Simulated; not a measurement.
**SiS2 (Ibam): a single-point run**

The task is a single-point run on SiS2 (Ibam). The structure is shown as the input types it.

Computed with an electronic-structure code (DFT r2SCAN, scalar-relativistic, plane waves, PAW, unless a step's input says otherwise).

1 further run of the same task is left out (it didn't finish). Runs told in other sessions of the task aren't counted.

**1. Starting point**

Symmetry: Ibam, No. 72, orthorhombic system. Conventional cell: a = 6.064 Å, b = 9.890 Å, c = 5.557 Å, α = 90.00°, β = 90.00°, γ = 90.00°. Si (site symmetry 222) has 4 S at 2.14 Å in its first shell of neighbours. Around S (site symmetry m) lie 2 Si at 2.14 Å.

Coordinates:

```
CELL_PARAMETERS angstrom
-3.03183 4.94506 2.77845
3.03183 -4.94506 2.77845
3.03183 4.94506 -2.77845
ATOMIC_POSITIONS crystal
Si 0.75000 0.75000 0.00000
Si 0.25000 0.25000 0.00000
S 0.88529 0.80900 0.69430
S 0.11471 0.19100 0.30570
S 0.38529 0.69100 0.07629
S 0.61471 0.30900 0.92371
```

**2. Running it**

File input.yaml:

```yaml
crystal:
  lattice:
    - [-3.0318341203, 4.9450581849, 2.7784451076]
    - [3.0318341203, -4.9450581849, 2.7784451076]
    - [3.0318341203, 4.9450581849, -2.7784451076]
  atoms:
    - { symbol: Si, position: [0.75, 0.75, 0.0] }
    - { symbol: Si, position: [0.25, 0.25, 0.0] }
    - { symbol: S, position: [0.8852916911, 0.8090041898, 0.6942958809] }
    - { symbol: S, position: [0.1147083089, 0.1909958102, 0.3057041191] }
    - { symbol: S, position: [0.3852916911, 0.6909958102, 0.0762875013] }
    - { symbol: S, position: [0.6147083089, 0.3090041898, 0.9237124987] }
basis:
  ecutwfc: 500
  ecutrho_ratio: 4
kpoints:
  mp_grid: { grid: [6, 6, 6] }
hamiltonian:
  xc: r2scan
scf:
  occupations: { method: fixed }
  max_iter: 75
output:
  forces: true
  stress: true
```

The run is started by

```bash
$ dft run input.yaml --threads 4 --pin off --max-ram 7168MiB --backend cpu --events-out ev --progress --plain --runs-dir out
```

Q: Will this input give a usable result? If not, why, and what should change?

The program finished normally. Convergence says nothing about whether the input makes sense.

Fixed occupations are right only where a gap separates filled from empty bands at every k-point. This system has one (3.44 eV on the mesh), so they are sound here.

The occupations need no remedy; a run with other occupations serves as a check.

Time and hardware: of two timed runs behind this (inputs of 6 atoms), the shorter needed 4.4 s of wall time and the longer 36 s, on 4 threads of Arm Neoverse V2. Of these: r2SCAN single point, 36 s. The hosts were shared, so the times are rough. The program was a development build.
